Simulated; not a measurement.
## Notes on K$_{2}$PtCl$_{4}$

```
CELL_PARAMETERS angstrom
6.98362 0.00000 0.00000
0.00000 6.98362 0.00000
0.00000 0.00000 4.12316
ATOMIC_POSITIONS crystal
Cl 0.23230 0.23230 0.00000
Cl 0.76770 0.23230 0.00000
Cl 0.76770 0.76770 0.00000
Cl 0.23230 0.76770 0.00000
Pt 0.00000 0.00000 0.00000
K 0.00000 0.50000 0.50000
K 0.50000 0.00000 0.50000
```

Single point with r2SCAN, no spin polarisation. Cutoff 500 eV, PAW datasets, 4×4×6 Γ-centred k mesh, gaussian filling (width 0.0245 eV).

(1) Which orbitals make up the band edges?

(2) Is there a gap, and of what kind?

(3) What does the stress say?

(4) Is it stable against the elements?

Origin: a database entry at a rescaled volume. Caveats: the exchange-correlation potential is rough where the density is thin; no spin-orbit coupling, which can shift this gap by tenths of an eV.

Answers

(1) Within 0.7 eV of the edges, the states project mainly on Pt d (66 %) and Cl p (31 %) below the gap and on Pt d (47 %) and Cl p (45 %) above it.

(2) The gap is 2.25 eV, indirect (the least direct gap found is 2.27 eV).

(3) The pressure is 0.9 GPa (compression positive), so with the atoms held at these fractions the cell would first expand. The principal stresses 0.2, 1.3, 1.3 GPa differ, so its shape would change too.

(4) -1.58 eV an atom against the elements' usual phases (free molecules for gases, crystals otherwise, with no correction for O₂ or N₂), so it is bound against them; other compounds may still compete. Relaxing would lower it.

The run behind this (7 atoms in its input) needed 32 s of wall time on one thread of AMD EPYC 9R05 (Zen 5), with a peak memory of 0.93 GiB. The command was `dft run input.yaml --threads 1 --pin off --max-ram 2560MiB --backend cpu --events-out ev --progress --plain --runs-dir out`. The host was shared with other jobs. The program was a development build.
